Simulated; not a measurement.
RbCl: frozen-core PAW against all-electron methods

```
Rb Cl
1.0
     3.74200    0.00000    0.00000
     0.00000    3.74200    0.00000
     0.00000    0.00000    3.74200
Rb Cl
1 1
Cartesian
  0.0000 0.0000 0.0000
  1.8710 1.8710 1.8710
```

Atoms are numbered in the order listed.

The geometry is COD entry 1011313, unchecked; take it as a test cell.

All numbers are computed: DFT, PBE, PAW with the program's default frozen-core files, scalar-relativistic; DFT, PBE, all-electron PAW with datasets made for the crystal, scalar-relativistic; DFT, PBE, all-electron LAPW, scalar-relativistic.

For PAW: a Γ-centred 7×7×7 k mesh, Fermi–Dirac smearing of 0.02 eV, cutoff 420 eV, no spin polarisation. The crystal-made all-electron datasets (AE datasets) take a cutoff of 240 eV at this cell. LAPW targets a basis error of 0.25 meV/atom. The runs share mesh, smearing and spin set-up. Plane-wave (PAW) pressures include the program's estimate of the Pulay term.

Stress and pressure are positive in compression.

Levels count from the top of the valence band.

```tsv
quantity	PAW	AE datasets	LAPW
pressure (GPa)	5.46	5.46	5.46
band gap (eV)	5.751	5.751	5.751
highest filled level at M (eV)	0.000	0.000	0.000
lowest empty level at M (eV)	6.340	6.340	6.340
highest filled level at X (eV)	-0.275	-0.275	-0.275
lowest empty level at X (eV)	7.678	7.679	7.679
highest filled level at Γ (eV)	-0.059	-0.059	-0.059
lowest empty level at Γ (eV)	5.751	5.751	5.751
```

PAW's pressure differs from the LAPW value by about 0.01 GPa or less.

Cost: 3 timed runs behind this (inputs of 2 atoms) took 5.2 to 8.1 s of wall time each, on one thread (processor not recorded). The program was a development build.
